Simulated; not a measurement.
This script drives the DFT code, driven from Python.

Script `spiral_feco.py`:
```python
"""Frozen spin spirals in FeCo."""

import dft as az
import numpy as np

KMESH = (9, 9, 5)
FUNCTIONAL = "pbesol"
ECUT = 470
FILLING = "gaussian"
WIDTH_EV = 0.1
MAX_SCF = 100


def main() -> None:
    xtal = (
        az.Lattice.of((1.416725, -2.007249, 0.0), (1.416725, 2.007249, 0.0), (0.0, 0.0, 3.99452))
        .atom("Fe", (0.5, 0.5, 0.5), moment=3.5, axis=(1, 0, 0))
        .atom("Co", (0.0, 0.0, 0.0), moment=2.5, axis=(1, 0, 0))
    )
    job = (
        xtal.calculation()
        .kpoints(*KMESH, center="gamma")
        .functional(FUNCTIONAL)
        .basis(ECUT)
        .occupations(FILLING, width=WIDTH_EV)
        .scf(max_iterations=MAX_SCF)
        .spin("noncollinear")
    )
    # q in fractions of the reciprocal vectors; the moments turn in the xy plane
    rows = []
    for q in [0, 0.1, 0.25, 0.5]:
        report = job.spin_spiral(tuple(q * np.eye(3)[1])).run(threads=1).report
        rows.append((q, report["free_energy_ev"], float(np.linalg.norm(report["site_moments_nc_mub"], axis=1).max()), report["n_kpoints"]))
    rows = [(q, 1000 * (e - rows[0][1]), m, nk) for q, e, m, nk in rows]
    print("             q  F - F(q=0) meV  largest moment muB        k-points")
    for row in rows:
        print(f"{str(row[0]):>14s}  {row[1]:14.2f}  {row[2]:18.3f}  {row[3]:14d}")


if __name__ == "__main__":
    main()
```

It is started by `python spiral_feco.py`. Estimate its wall time and peak memory on 1 thread of Arm Neoverse V2 (shared host).

It took about 3.8 min, with a peak of 0.59 GiB, for 4 runs of the engine.

```console
$ python spiral_feco.py
             q  F - F(q=0) meV  largest moment muB        k-points
             0            0.00               2.567              75
           0.1           40.08               2.544             123
          0.25          205.25               2.491             123
           0.5          473.71               2.326             123
```

Other magnetic orders than the one started from may lie lower. For a metal this k-point mesh is coarse: on a finer one energies can move by several to tens of meV an atom and pressures by half a GPa or more, differences at one mesh by less. This cell is a computed structure, which may not be the phase found in nature. Spirals without spin-orbit coupling; moments are free to shrink along the scan.

(Lines on the test bed's own set-up are left out of the output.)
